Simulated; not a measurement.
**What settings do to one calculation: beta-gallia alloy of Ga2O3 and Al2O3 (8 of 8 Ga sites exchanged), 20 atoms with displaced atoms**

unnamed code (PAW, plane waves), atoms fixed. The base input:

```yaml
crystal:
  lattice:
    - [11.840415, 0.000000, -0.028051]
    - [0.000000, 2.926840, 0.000000]
    - [-1.357175, 0.000000, 5.480031]
  atoms:
    - { symbol: Al, position: [0.405726, 0.475130, 0.180653] }
    - { symbol: Al, position: [0.163151, 0.480797, 0.327334] }
    - { symbol: Al, position: [0.086034, 0.037105, 0.762232] }
    - { symbol: Al, position: [0.899330, 0.017964, 0.172164] }
    - { symbol: Al, position: [0.659524, 0.031086, 0.319094] }
    - { symbol: Al, position: [0.354856, 0.007216, 0.704830] }
    - { symbol: Al, position: [0.583855, 0.456379, 0.798594] }
    - { symbol: Al, position: [0.837646, 0.546203, 0.691541] }
    - { symbol: O, position: [0.346314, 0.523740, 0.903473] }
    - { symbol: O, position: [0.324095, 0.476420, 0.418635] }
    - { symbol: O, position: [0.008927, 0.458666, 0.762482] }
    - { symbol: O, position: [0.149016, 0.984658, 0.116333] }
    - { symbol: O, position: [0.840214, 0.069479, 0.880855] }
    - { symbol: O, position: [0.169882, 0.979869, 0.564014] }
    - { symbol: O, position: [0.826091, 0.034591, 0.425934] }
    - { symbol: O, position: [0.507039, 0.038117, 0.262063] }
    - { symbol: O, position: [0.502413, 0.017540, 0.751274] }
    - { symbol: O, position: [0.660584, 0.502412, 0.099220] }
    - { symbol: O, position: [0.675984, 0.506023, 0.560074] }
    - { symbol: O, position: [0.994768, 0.517592, 0.256867] }
kpoints:
  mp_grid: { grid: [2, 2, 2], shift: [0.5, 0.5, 0.5] }
hamiltonian:
  xc: pbesol
scf:
  occupations: { method: fermi_dirac, width: 0.01 }
output:
  forces: true
  eigenvalues: true
  stress: true
  populations: true
```

Command:

```sh
dft run in.yaml --threads 7 --pin off --max-ram 13300MiB --runs-dir r --events-out ev --progress --plain
```

It converged in 8 iterations and 1.3 s of wall time on 7 threads of a Neoverse-V2 processor, on a host shared with other runs; peak host memory 0.67 GiB; largest force component 8.01 eV/Å, pressure 6.82 GPa. The cutoff was the default, 420 eV. The base isn't a converged reference: it has few k points, and its atoms are unrelaxed, some of them close together. Each run below changes the keys shown and caps the iterations.

| run | changed | ending | iterations | free energy less the base (meV per atom) | rms change of forces (eV/Å) | change of pressure (GPa) | wall time (s, shared host) |
| --- | --- | --- | --- | --- | --- | --- | --- |
| 1 | mixing algorithm anderson, mixing beta 1.5, xc pbe, max_iter 100 | refused | – | – | – | – | – |
| 2 | xc lda, max_iter 80 | converged | 8 | other zero | 0.155 | -6.14 | 0.9 CPU |
| 3 | width 0.03 eV, max_iter 60 | converged | 8 | 0.0 | 0.000 | 0.00 | 0.9 CPU |
| 4 | dispersion rvv10, max_iter 70 | refused | – | – | – | – | – |
| 5 | xc lda, width 1.0 eV, max_iter 80 | converged | 8 | other zero | 0.478 | -3.68 | 1.3 CPU |
| 6 | max_iter 6, occupations fixed | not converged | – | – | – | – | – |

«Other zero»: another functional, charge or dispersion term moves the zero of energy, so the difference says nothing of accuracy.

Q: Why did some runs give no result?

A: - run 1: invalid value for `scf.mixing.beta`: must be finite and in (0, 1]; got 1.5
- run 4: inconsistent input (hamiltonian.dispersion, hamiltonian.xc): `dispersion: rvv10` has no transferable b for PBE exchange — Sabatini et al. (2013) fitted b=6.3 to rPW86, and the PBE refits of Peng & Perdew (2017) are task-dependent (b=6.6 S22 / b=10.0 layered). …
- run 6: did not converge after 6 iterations: dr2 = 2.87e-6 (threshold 1.00e-7), under the density mixer `msr1`, which `scf.mixing.algorithm: auto` chose by the deck's other keys (type `scf.mixing.algorithm: msr1` to keep it); at k-index 1, counted from 0 in this …
